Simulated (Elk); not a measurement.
## S L2,3-edge absorption of CeS

```
CELL_PARAMETERS angstrom
0.00000 2.84161 2.84161
2.84161 0.00000 2.84161
2.84161 2.84161 0.00000
ATOMIC_POSITIONS crystal
Ce 0.00000 0.00000 0.00000
S 0.50000 0.50000 0.50000
```

Atoms are numbered in the order listed.

Structure from Materials Project entry mp-1096 (possibly hypothetical), not relaxed further.

Semilocal functionals without a Hubbard term describe localised f shells poorly; where the shell is localised, the real material differs.

All numbers below come from DFT, PBE, all-electron APW+lo, Dirac cores, scalar-relativistic bands with second-variational spin-orbit coupling (Elk 11.2.3 with local patches).

Numerical set-up: a Γ-centred 9×9×9 k mesh, Fermi–Dirac smearing of 0.272 eV, R·Kmax = 8 on the mean sphere radius, lmax = 10, no spin polarisation; Elk's stock basis has no local orbital for empty d or f shells, so empty levels can lie too high; no run of a second program bears this one out, and levels, gaps and moments can depend on Elk's basis and start; Elk's second-variational spin–orbit coupling lacks p1/2 local orbitals, so p splittings of heavy atoms come out low, by 10 to 20 %.

The S 2p shell is put among the bands by a local orbital, and Im ε is summed over dipole transitions between independent particles: no core hole and no many-body shifts, Lorentzian width 0.27 eV, then smoothed by a Gaussian of σ = 0.45 eV. The mean is that of the xx, yy and zz components. Energies count from the threshold (the core level to the lowest empty state), 151 eV on the Kohn–Sham scale; measured edges lie higher. Transitions from the deeper spin–orbit partner start 1.3 eV higher, and overlap the range shown. Heights depend on the basis, and the smearing of the occupations adds weight just under the threshold. Peak positions grow less certain, by 1 to 2 eV, past some 12 eV over an onset, and fine ripples come from the finite k mesh.

Intensity scaled to 100 at the maximum of the mean:

```tsv
E − threshold (eV)	mean
-1.5	5
-0.8	8
-0.1	15
0.7	22
1.4	27
2.1	38
2.8	51
3.5	65
4.2	84
4.9	90
5.6	76
6.3	59
7.1	46
7.8	42
8.5	45
9.2	51
9.9	59
10.6	60
11.3	58
12.0	60
12.8	74
13.5	96
14.2	99
14.9	93
15.6	82
16.3	72
17.0	70
17.7	69
```

(1) List the distinct peaks of the mean spectrum (prominence of 5 units or more within this range), on the full energy grid.

## Answers

(1) 4.7 eV (91), 13.9 eV (100).

Run time: the Elk run behind this (2 atoms in its input) took 4.8 min of wall time on one thread (processor not recorded). Launch command: `OMP_NUM_THREADS=1 elk`.
